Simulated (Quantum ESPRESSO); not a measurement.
**TaAu: work function with PBE**

Slab: TaAu, a slab with vacuum.

```
Ta Au
1.0
     2.91364    0.00000    0.00000
     0.00000    2.91364    0.00000
     0.00000    0.00000   25.24664
Ta Au
3 3
Direct
  0.50000 0.50000 0.29707
  0.50000 0.50000 0.45941
  0.50000 0.50000 0.62176
  0.00000 0.00000 0.37824
  0.00000 0.00000 0.54059
  0.00000 0.00000 0.70293
```

```yaml
Program: Quantum ESPRESSO 7.5
Task: work function
Functional: PBE
Potentials_or_basis: PseudoDojo 0.4.1 SR PBE standard
Cutoff: 1034 eV
Density_cutoff: 4136 eV
k_mesh: 9 × 9 × 1
Occupations: fermi-dirac, width 0.05 eV
Spin: no spin polarisation
Boundary_across_the_vacuum: dipole
Tefield: yes
Dipfield: yes
Emaxpos: 0.9802
Eopreg: 0.0396
Eamp: 0
Mixing_mode: local-TF
Mixing_beta: 0.3
Most_SCF_iterations: 150
SCF_threshold: 6e-09 Ry
```

The largest force is 0.715 eV/Å, the band gap on the k mesh is none (metal or under the smearing width) and the dipole across the slab is 0.11 D. The work function of the upper face is 4.44 eV and the work function of the lower face is 4.92 eV.

Forces in eV/Å, atoms in the order of the input:
```
Ta   0.000  0.000 -0.112
Au   0.000  0.000 -0.023
Ta   0.000  0.000 -0.044
Au   0.000  0.000 -0.023
Ta   0.000  0.000  0.715
Au   0.000  0.000 -0.514
```

Levels at points of the mesh, in eV from the Fermi level:
| k point | band 46 | band 47 | band 48 | band 49 | band 50 | band 51 |
| --- | --- | --- | --- | --- | --- | --- |
| (0.00, 0.00, 0.00) | -2.03 | -1.79 | -1.16 | -0.24 | 0.38 | 0.89 |

It took 17 min on 1 thread of Arm Neoverse V2 (shared host), peak memory 0.85 GiB.

The run has no spin-orbit coupling, so splittings on Au, Ta are missing.
